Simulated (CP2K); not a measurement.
## CdCl2: one setting at a time in CP2K

Simulated with CP2K 2026.2. This is a test of settings. The cell began as a measured structure and was relaxed with r2SCAN+rVV10 in plane waves (unnamed code). All runs are without spin polarisation.

The symmetry is R-3m (No. 166, trigonal); conventional cell a = 3.833 Å, c = 17.462 Å, 24.68 Å³ an atom. Cd is surrounded by 6 Cl at 2.64 Å; Cl is surrounded by 3 Cd at 2.64 Å.

The base run uses PBE in the SZV-MOLOPT-SR basis.

```
&GLOBAL
 PROJECT run
 RUN_TYPE ENERGY_FORCE
 PRINT_LEVEL LOW
&END GLOBAL
&FORCE_EVAL
 METHOD QS
 STRESS_TENSOR ANALYTICAL
 &DFT
  BASIS_SET_FILE_NAME BASIS_MOLOPT
  POTENTIAL_FILE_NAME GTH_POTENTIALS
  &QS
   EXTRAPOLATION USE_GUESS
  &END QS
  &MGRID
   CUTOFF 350
   REL_CUTOFF 50
  &END MGRID
  &XC
   &XC_FUNCTIONAL PBE
   &END XC_FUNCTIONAL
  &END XC
  &KPOINTS
   SCHEME MONKHORST-PACK 5 5 5
   SYMMETRY F
   FULL_GRID F
  &END KPOINTS
  &SCF
   ADDED_MOS 9
   EPS_SCF 1e-6
   MAX_SCF 80
   &DIAGONALIZATION
   &END DIAGONALIZATION
   &MIXING
    METHOD BROYDEN_MIXING
    ALPHA 0.3
   &END MIXING
   &SMEAR
    METHOD FERMI_DIRAC
    ELECTRONIC_TEMPERATURE [K] 232
   &END SMEAR
   &PRINT
    &ITERATION_INFO
    &END ITERATION_INFO
   &END PRINT
  &END SCF
  &PRINT
   &BAND_STRUCTURE
    FILE_NAME bands.bs
    ADDED_MOS 6
    &KPOINT_SET
     UNITS B_VECTOR
     SPECIAL_POINT 0.00000000 0.00000000 0.00000000
     NPOINTS 0
    &END KPOINT_SET
    &KPOINT_SET
     UNITS B_VECTOR
     SPECIAL_POINT 0.50000000 0.50000000 0.50000000
     NPOINTS 0
    &END KPOINT_SET
    &KPOINT_SET
     UNITS B_VECTOR
     SPECIAL_POINT 0.80924273 0.19075727 0.50000000
     NPOINTS 0
    &END KPOINT_SET
    &KPOINT_SET
     UNITS B_VECTOR
     SPECIAL_POINT 0.50000000 -0.19075727 0.19075727
     NPOINTS 0
    &END KPOINT_SET
    &KPOINT_SET
     UNITS B_VECTOR
     SPECIAL_POINT 0.50000000 0.00000000 0.00000000
     NPOINTS 0
    &END KPOINT_SET
    &KPOINT_SET
     UNITS B_VECTOR
     SPECIAL_POINT 0.34537863 -0.34537863 0.00000000
     NPOINTS 0
    &END KPOINT_SET
    &KPOINT_SET
     UNITS B_VECTOR
     SPECIAL_POINT 0.65462137 0.00000000 0.34537863
     NPOINTS 0
    &END KPOINT_SET
    &KPOINT_SET
     UNITS B_VECTOR
     SPECIAL_POINT 0.50000000 0.00000000 0.50000000
     NPOINTS 0
    &END KPOINT_SET
    &KPOINT_SET
     UNITS B_VECTOR
     SPECIAL_POINT 0.00000000 0.50000000 0.50000000
     NPOINTS 0
    &END KPOINT_SET
   &END BAND_STRUCTURE
  &END PRINT
 &END DFT
 &SUBSYS
  &CELL
   A 6.22701275 0.00000000 0.00000000
   B 5.04740509 3.64683283 0.00000000
   C 5.04740509 1.63263796 3.26096351
  &END CELL
  &COORD
   SCALED
   Cd -0.00000000 -0.00000000 -0.00000000
   Cl 0.25112844 0.25112844 0.25112844
   Cl 0.74887156 0.74887156 0.74887156
  &END COORD
  &KIND Cd
   BASIS_SET SZV-MOLOPT-SR-GTH
   POTENTIAL GTH-PBE
  &END KIND
  &KIND Cl
   BASIS_SET SZV-MOLOPT-SR-GTH
   POTENTIAL GTH-PBE
  &END KIND
 &END SUBSYS
 &PRINT
  &STRESS_TENSOR
  &END STRESS_TENSOR
  &FORCES
  &END FORCES
 &END PRINT
&END FORCE_EVAL
```

Command: `cp2k.psmp -i run.inp`. It took 6.4 s on 2 threads of Arm Neoverse V1, on a shared host, peak memory 0.35 GiB.

It converged with a gap of 3.40 eV and a pressure of 8.05 GPa (positive in compression). Pressures on CP2K's grid carry noise of some tenths of a GPa.

Each further run moved one setting: REL_CUTOFF (grid cutoff relative to the Gaussians, in Ry); ALPHA (mixing weight); XC_FUNCTIONAL (functional, with the PBE potentials kept); CUTOFF (density grid cutoff in Ry); EPS_SCF (SCF threshold). Changes are from the base run, which isn't itself converged in every setting; energies of another Hamiltonian, functional, basis or charge aren't compared, and those at a high electronic temperature are mostly its entropy term. CP2K's gap is over the listed points.

```
                         setting  how it ended  gap change (eV)  energy change (meV/atom)  pressure change (GPa)  time (s)
                 REL_CUTOFF = 30     converged             0.00                      -0.3                   0.02         5
                    ALPHA = 0.05     converged             0.00                       0.0                   0.00       6.8
              XC_FUNCTIONAL = BP     converged            -0.03                         –                   0.09       6.1
            XC_FUNCTIONAL = PADE     converged            -0.25                         –                  -3.74       5.3
                    CUTOFF = 280     converged             0.00                      -0.1                   0.00         6
EPS_SCF = 1e-2 (poor on purpose)     converged             0.06                       0.7                  -0.09       3.1
```

REL_CUTOFF = 30 changes nothing that matters here. ALPHA = 0.05 changes nothing that matters here. CUTOFF = 280 changes nothing that matters here.

Spin-orbit coupling is left out.
